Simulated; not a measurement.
The system is Al2O3.

```
Al O
1.0
     4.43348   -2.86990    0.00000
     4.43348    2.86990    0.00000
    -2.18855    0.00000    4.65786
Al O
4 6
Direct
  0.74202 0.92725 0.41896
  0.25798 0.07275 0.58104
  0.92725 0.74202 0.91896
  0.07275 0.25798 0.08104
  0.39269 0.18062 0.35495
  0.95736 0.04264 0.25000
  0.81938 0.60731 0.14505
  0.60731 0.81938 0.64505
  0.04264 0.95736 0.75000
  0.18062 0.39269 0.85495
```

The cell comes from a database or a generator and needn't be the stable form of this composition.

- Program: an electronic-structure code
- Task: relaxation of cell and atoms
- Functional: r2SCAN
- Dispersion: rVV10
- Potentials or basis: built-in PAW
- Cutoff: 500 eV (not typed: the program's choice for these potentials)
- k mesh: 6 × 6 × 6
- Occupations: fermi-dirac, width 0.05 eV
- Spin: no spin polarisation

At the start: volume 11.85 Å³/atom.

Task: How do energy, volume and symmetry change on relaxing?

Result: It ends after 6 steps and the volume is 11.45 Å³/atom (-3.4 %); space group C2/c (No. 15, to 0.05 Å).

The path:
| step | energy change (eV) | largest force (eV/Å) | volume (Å³) |
| --- | --- | --- | --- |
| 1 | 0.0000 | 0.2034 | 118.53 |
| 2 | -0.0466 | 0.1329 | 116.62 |
| 3 | -0.0697 | 0.0236 | 114.22 |
| 4 | -0.0699 | 0.0162 | 114.34 |
| 5 | -0.0701 | 0.0067 | 114.48 |
| 6 | -0.0683 | 0.0070 | 114.48 |

Final structure:
```
Al O
1.0
     4.34927   -2.85039    0.00926
     4.34927    2.85039    0.00926
    -2.13725    0.00000    4.61248
Al O
4 6
Cartesian
  6.3615 0.5195 1.9481
  0.1998 -0.5195 2.6829
  5.2929 -0.5195 4.2544
  1.2684 0.5195 0.3766
  1.7515 -0.6161 1.6319
  3.8150 -2.6082 1.1624
  5.8784 -0.6161 0.6928
  4.8098 0.6161 2.9991
  2.7463 2.6082 3.4686
  0.6829 0.6161 3.9382
```

Caveat: the plane-wave basis is chosen anew once the cell has moved, so the energies of steps on either side of that aren't comparable; the PAW data sets come from PBE, with cores solved anew for the run's functional, which leaves a small shift of forces and pressure.

The run behind this (10 atoms in its input) took 61 s on 4 threads of Arm Neoverse V2, with a peak memory of 1 GiB. The command was `dft run input.yaml --threads 4 --pin off --max-ram 11264MiB --backend cpu --events-out ev --progress --plain --runs-dir out`. The host was shared, so the time is rough. The program was a development build.
